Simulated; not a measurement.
¹⁷O NMR of the central transition in Y₂SiO₅

Cell: a Materials Project structure (computed, not necessarily an observed phase), atoms as given.

Space group P2_1/c (No. 14); a = 9.0369, b = 6.8549, c = 6.6756 Å, β = 105.95°.

```
site  Wyckoff  site symmetry       x       y       z
  Y1       4e              1  0.8756  0.3614  0.0602
  Y5       4e              1  0.4737  0.8746  0.2671
  Si       4e              1  0.7998  0.5888  0.5269
 O13       4e              1  0.6138  0.1186  0.4392
 O14       4e              1  0.6156  0.8648  0.9928
 O15       4e              1  0.7916  0.4290  0.3391
 O16       4e              1  0.1046  0.2826  0.9807
 O18       4e              1  0.1243  0.9507  0.7737
```

One atom of each set is listed.

All values are calculated (DFT, PBE, plane waves and PAW, scalar-relativistic, 420 eV cutoff, Γ-centred 3×3×3 k-points, Fermi–Dirac smearing 0.02 eV), not measured.

¹⁷O has I = 5/2 and Q = -25.58 mb (Pyykkö 2018); at 7.05 T its Larmor frequency is ν₀ = 40.7 MHz. Only the quadrupole interaction is simulated: positions count from each site's isotropic chemical shift, and J coupling is left out, as are shift anisotropy and dipolar coupling, which fast spinning averages.

Question: What does the ¹⁷O spectrum (fast magic-angle spinning) show for each site?

Answer: 

| site | first shell | C_Q (MHz) | η | P_Q (MHz) | δ_QIS (ppm) | breadth (kHz) |
| --- | --- | --- | --- | --- | --- | --- |
| O13 | 4 Y at 2.22–2.31 Å | 0.595 | 0.90 | 0.670 | -1.63 | 0.148 |
| O14 | 1 Si at 1.65 Å; also 3 Y at 2.35–2.51 Å | -2.20 | 0.63 | 2.35 | -19.9 | 1.87 |
| O15 | 1 Si at 1.65 Å, 3 Y at 2.24–2.47 Å | -2.22 | 0.17 | 2.23 | -18.1 | 1.65 |
| O16 | 1 Si at 1.59 Å; also 3 Y at 2.34–3.15 Å | -3.04 | 0.56 | 3.20 | -37.0 | 3.49 |
| O18 | 1 Si at 1.62 Å; also 3 Y at 2.31–2.64 Å | -2.36 | 0.60 | 2.50 | -22.6 | 2.13 |

δ_QIS = −(ν_Q²/30ν₀²)[I(I+1) − 3/4](1 + η²/3) × 10⁶ ppm with ν_Q = 3|C_Q|/[2I(2I−1)]; it falls as 1/B₀² in ppm, and the breadth as 1/B₀ in kHz.

At O14, O16 and O18 V_zz points along its bond to Si (within 12°) in each case. At O15 V_zz points along its shortest bond, to Si (within 11°).

At this cell the principal stresses reach 5 GPa in size with PBE, which can matter for small gradients. The largest force is 0.4 eV/Å, so the atoms aren't at the calculated equilibrium and relaxing them would move these values. Without spin–orbit coupling (the program notes it for Y) the gradients can shift by some per cent, and by up to a factor of two, as the program warns.

Cost: the run behind this (32 atoms in its input) took 88 s of wall time on one thread of Arm Neoverse V1. The command was `dft run input.yaml --threads 1 --pin off --max-ram 2560MiB --backend cpu --events-out ev --progress --plain --runs-dir out`. The host was shared, and the program was a development build.
